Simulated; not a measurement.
MnRh:

```
Rh Mn
1.0
     3.04400    0.00000    0.00000
     0.00000    3.04400    0.00000
     0.00000    0.00000    3.04400
Rh Mn
1 1
Direct
  0.50000 0.50000 0.50000
  0.00000 0.00000 0.00000
```

Alike in all runs: program unnamed; functional PBE; potentials or basis built-in PAW; cutoff 420 eV (not typed: the program's choice for these potentials); k mesh 9 × 9 × 9; occupations fermi-dirac, width 0.05 eV.

The same cell was started in several ways:

| start | free energy over the lowest (meV/atom) | net moment (μB) | site or absolute moments (μB) | gap |
| --- | --- | --- | --- | --- |
| collinear spin, ferromagnetic start of up to 4 μB | 0.0 | 4.08 | Rh +0.52; Mn +3.48 | none (metal or under the smearing width) |
| collinear spin, random start of up to 1.83 μB | 0.0 | -4.08 | Rh -0.52; Mn -3.48 | none (metal or under the smearing width) |
| collinear spin, ferrimagnetic start of up to 2 μB | 0.0 | -4.08 | Rh -0.52; Mn -3.48 | none (metal or under the smearing width) |
| no spin polarisation | 631.7 | - | - | none (metal or under the smearing width) |
| collinear spin, antiferromagnetic start of up to 4 μB | 0.0 | -4.08 | Rh -0.52; Mn -3.48 | none (metal or under the smearing width) |

Allowing spin polarisation gains 632 meV/atom. A still lower state may exist.

Caveats: the starting moments weren't kept (some runs).

Timing: 5 timed runs behind this (PBE single point; inputs of 2 atoms) took 0.44 to 1.1 s of wall time each (median 0.93 s), on 2 threads of AMD EPYC 9R45 (Zen 5). Launch command: `dft run input.yaml --threads 2 --pin off --max-ram 5632MiB --backend cpu --events-out ev --progress --plain --runs-dir out`. The hosts were shared with other jobs. The program was a development build.
